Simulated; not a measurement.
# Infrared modes and screening in Sc2Si2O7 (C2/m)

Perturbation theory with PBEsol on the PBEsol cell, ground state and force constants on a 4×4×4 mesh. No spin polarisation and no zero-point or thermal motion.

The symmetry is C2/m (No. 12, monoclinic); conventional cell a = 6.479 Å, b = 8.488 Å, c = 4.696 Å, β = 102.7°, 11.45 Å³ an atom. Around Sc lie 6 O at 2.07–2.17 Å; around Si lie 4 O at 1.62–1.64 Å; around O lie 1 Si at 1.64 Å and 2 Sc at 2.07–2.17 Å; around O lie 2 Si at 1.62 Å; around O lie 1 Si at 1.64 Å and 2 Sc at 2.09 Å.

```
CELL_PARAMETERS angstrom
3.23975 -4.24419 -0.00076
3.23975 4.24419 -0.00076
-1.02845 0.00000 4.58154
ATOMIC_POSITIONS crystal
Sc 0.30954 0.69046 0.00000
Sc 0.69046 0.30954 0.00000
Si 0.22610 0.22610 0.40730
Si 0.77390 0.77390 0.59270
O 0.92240 0.60473 0.78811
O 0.39527 0.07760 0.21189
O 0.07760 0.39527 0.21189
O 0.60473 0.92240 0.78811
O 0.00000 0.00000 0.50000
O 0.60310 0.60310 0.27857
O 0.39690 0.39690 0.72143
```

Optical modes without the longitudinal term:
```json
{"ω (cm⁻¹)": "136", "degeneracy": "1", "IR intensity, summed over the level ((D/Å)²/amu)": "0.55"}
{"ω (cm⁻¹)": "156", "degeneracy": "1", "IR intensity, summed over the level ((D/Å)²/amu)": "0.87"}
{"ω (cm⁻¹)": "179", "degeneracy": "1", "IR intensity, summed over the level ((D/Å)²/amu)": "0.00"}
{"ω (cm⁻¹)": "193", "degeneracy": "1", "IR intensity, summed over the level ((D/Å)²/amu)": "0.00"}
{"ω (cm⁻¹)": "239", "degeneracy": "1", "IR intensity, summed over the level ((D/Å)²/amu)": "1.60"}
{"ω (cm⁻¹)": "242", "degeneracy": "1", "IR intensity, summed over the level ((D/Å)²/amu)": "0.00"}
{"ω (cm⁻¹)": "260", "degeneracy": "1", "IR intensity, summed over the level ((D/Å)²/amu)": "9.74"}
{"ω (cm⁻¹)": "269", "degeneracy": "1", "IR intensity, summed over the level ((D/Å)²/amu)": "0.00"}
{"ω (cm⁻¹)": "305", "degeneracy": "1", "IR intensity, summed over the level ((D/Å)²/amu)": "26.23"}
{"ω (cm⁻¹)": "332", "degeneracy": "1", "IR intensity, summed over the level ((D/Å)²/amu)": "0.00"}
{"ω (cm⁻¹)": "348", "degeneracy": "1", "IR intensity, summed over the level ((D/Å)²/amu)": "11.85"}
{"ω (cm⁻¹)": "361", "degeneracy": "1", "IR intensity, summed over the level ((D/Å)²/amu)": "30.06"}
{"ω (cm⁻¹)": "370", "degeneracy": "1", "IR intensity, summed over the level ((D/Å)²/amu)": "0.00"}
{"ω (cm⁻¹)": "381", "degeneracy": "1", "IR intensity, summed over the level ((D/Å)²/amu)": "0.00"}
{"ω (cm⁻¹)": "417", "degeneracy": "1", "IR intensity, summed over the level ((D/Å)²/amu)": "0.00"}
{"ω (cm⁻¹)": "433", "degeneracy": "1", "IR intensity, summed over the level ((D/Å)²/amu)": "0.00"}
{"ω (cm⁻¹)": "467", "degeneracy": "1", "IR intensity, summed over the level ((D/Å)²/amu)": "3.39"}
{"ω (cm⁻¹)": "477", "degeneracy": "1", "IR intensity, summed over the level ((D/Å)²/amu)": "39.50"}
{"ω (cm⁻¹)": "484", "degeneracy": "1", "IR intensity, summed over the level ((D/Å)²/amu)": "0.45"}
{"ω (cm⁻¹)": "486", "degeneracy": "1", "IR intensity, summed over the level ((D/Å)²/amu)": "0.00"}
{"ω (cm⁻¹)": "524", "degeneracy": "1", "IR intensity, summed over the level ((D/Å)²/amu)": "0.00"}
{"ω (cm⁻¹)": "569", "degeneracy": "1", "IR intensity, summed over the level ((D/Å)²/amu)": "3.94"}
{"ω (cm⁻¹)": "661", "degeneracy": "1", "IR intensity, summed over the level ((D/Å)²/amu)": "0.00"}
{"ω (cm⁻¹)": "819", "degeneracy": "1", "IR intensity, summed over the level ((D/Å)²/amu)": "8.95"}
{"ω (cm⁻¹)": "859", "degeneracy": "1", "IR intensity, summed over the level ((D/Å)²/amu)": "45.10"}
{"ω (cm⁻¹)": "866", "degeneracy": "1", "IR intensity, summed over the level ((D/Å)²/amu)": "54.89"}
{"ω (cm⁻¹)": "904", "degeneracy": "1", "IR intensity, summed over the level ((D/Å)²/amu)": "0.00"}
{"ω (cm⁻¹)": "905", "degeneracy": "1", "IR intensity, summed over the level ((D/Å)²/amu)": "0.00"}
{"ω (cm⁻¹)": "914", "degeneracy": "1", "IR intensity, summed over the level ((D/Å)²/amu)": "0.00"}
{"ω (cm⁻¹)": "1128", "degeneracy": "1", "IR intensity, summed over the level ((D/Å)²/amu)": "24.65"}
```

All optical modes at Γ are real, from 136 to 1128 cm⁻¹ without the longitudinal term; this says nothing of other wave vectors. With the long-range field the highest mode reaches 1188 cm⁻¹. Of the real levels 15 are infrared active, the strongest at 866 cm⁻¹.

The electronic dielectric tensor ε∞ is a tensor with principal values 3.42, 3.63, 3.74. With the ions relaxed, ε⁰ is a tensor with principal values 9.2, 10.0, 12.2. Born charges, averaged over directions: Sc +3.72, Si +3.68, O -2.19 to -2.00 e. The program notes that the ground state's band table doesn't vouch for all the bands that the response reads.

For comparison, on the r2SCAN cell the mean ε∞ is 3.33 with r2SCAN (ground state on 4×4×6; least gap 4.95 eV in its run on 6×6×6 and the special points).

Timing: 7 timed runs behind this took 7.9 to 43 s of wall time each (median 26 s), on one NVIDIA H100 GPU, with 2 threads of AMD EPYC 7R13 (Zen 3). Among them: r2SCAN single point (11 atoms), 7.9 s; PBE band structure (11 atoms), 11 s; r2SCAN relaxation (11 atoms), 20 s; PBEsol relaxation (11 atoms), 26 s; PBEsol phonon run, 36 s; PBE relaxation (11 atoms), 43 s. Each time covers all that its run computed. The hosts were shared, and the program was a development build.
